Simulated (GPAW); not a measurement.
## Fe3RhN in GPAW: convergence with k mesh

The system is Fe3RhN.

```xyz
5
Lattice="3.8394 0.0000 0.0000 0.0000 3.8394 0.0000 0.0000 0.0000 3.8394" Properties=species:S:1:pos:R:3 pbc="T T T"
Rh    0.0000    0.0000    0.0000
Fe    1.9197    0.0000    1.9197
Fe    1.9197    1.9197    0.0000
Fe    0.0000    1.9197    1.9197
N     1.9197    1.9197    1.9197
```

The cell comes from a database or a generator and needn't be the stable form of this composition.

| Property | Result |
| --- | --- |
| Program | GPAW 26.7.0 |
| Task | convergence study |
| Functional | r2SCAN |
| Potentials or basis | GPAW PAW data sets (gpaw-data 1.2.1) |
| Cutoff | 800 eV |
| Basis | pw |
| k mesh | 2 × 2 × 2 |
| Occupations | fermi-dirac, width 0.05 eV |
| Spin | collinear spin, ferromagnetic start |
| Starting moments | [0.6, 3.0, 3.0, 3.0, 0.0] μB |

These are the settings of the first run; the series varies k mesh, with any setting tied to it.

Hardware: 1 thread of Arm Neoverse V2, with other jobs on the host.

| k mesh | energy less the tightest run, at zero smearing (meV/atom) | pressure (GPa) | largest site moment (μB) | SCF cycles | CPU time (s) | peak memory (GiB) |
| --- | --- | --- | --- | --- | --- | --- |
| 2 × 2 × 2 | 75.41 | 4.72 | 3.07 | 17 | 92 | 0.4 |
| 3 × 3 × 3 | 22.89 | -0.94 | 2.76 | 16 | 84 | 0.4 |
| 4 × 4 × 4 | -4.99 | 0.96 | 2.87 | 14 | 170 | 0.42 |
| 5 × 5 × 5 | -1.15 | 1.12 | 2.88 | 14 | 170 | 0.42 |
| 6 × 6 × 6 | 0.00 | 2.49 | 2.92 | 14 | 320 | 0.47 |

Not settled before the last step: the energy (to 1 meV/atom), the pressure (to 0.1 GPa), the largest site moment (to 0.02 μB). Meshes of other sizes hit other points, so gaps and Fermi surfaces needn't settle smoothly. The tightest run that finished is the yardstick and may itself not be fully converged.

Caveat, for the tightest run too: the PAW data sets were made with another functional, which shifts forces and pressure a little; only a ferromagnetic start was run, and an antiferromagnetic order may lie lower in energy.
